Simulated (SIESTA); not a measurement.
CsAu under changes of volume

One of the cells (39.372 Å³/atom); the others are scaled copies at fixed shape and fractional positions:

```
Au Cs
1.0
     4.28620    0.00000    0.00000
     0.00000    4.28620    0.00000
     0.00000    0.00000    4.28620
Au Cs
1 1
Cartesian
  0.0000 0.0000 0.0000
  2.1431 2.1431 2.1431
```

```yaml
Program: SIESTA 5.4.2
Functional: PBE
Potentials_or_basis: PseudoDojo 0.4 standard (PBE files)
Basis: DZP (energy shift 0.002 Ry; d shell added on Cs)
Grid_cutoff: 800 Ry
Energy_shift: 0.002 Ry
k_mesh: 6 × 6 × 6
Occupations: fermi-dirac, width 0.05 eV
Spin: no spin polarisation
```

```csv
volume (Å³/atom),energy over the lowest point (meV/atom),pressure (GPa),gap on the mesh (eV)
36.284,12.91,1.4,0.69
37.056,7.14,1.0,0.72
37.828,?,?,?
39.372,0.00,0.1,0.79
40.144,0.29,-0.2,0.81
40.916,1.63,-0.4,0.83
```

Task: What does the run at 37.828 Å³/atom give?

Result: Energy over the lowest point 3.23 meV/atom; pressure 0.6 GPa; gap on the mesh 0.74 eV.

Worked out: A Birch-Murnaghan fit of order 3 (a polynomial in V^(-2/3)) to the other rows has its minimum at 39.56 Å³/atom with B0 = V·E''(V) = 12.4 GPa and B' = 6.4. It gives 3.22 meV/atom at 37.828 Å³/atom, against the run's 3.23, and -dE/dV = 0.6 GPa, against 0.6. A straight line through the other rows of the gap, of slope 1.16 eV per unit of ln V, gives 0.74 eV, against the run's 0.74.

Energies are extrapolated to zero smearing.

Caveats: semicore shells carry a single zeta, which can move pressures by several GPa and volumes by a few percent; spin-orbit coupling is left out, which moves the levels of the heavy elements; the basis of atomic orbitals isn't converged, which shifts pressures, moduli and gaps.

A mesh can miss the band edges.

Timing: 6 timed runs behind this (PBE single point; inputs of 2 atoms) took 38 to 47 s of wall time each (median 42 s), on one thread of Arm Neoverse V1. Launch command of the longest: `siesta < CsAu.fdf > CsAu.out 2>&1`. The hosts were shared with other jobs.
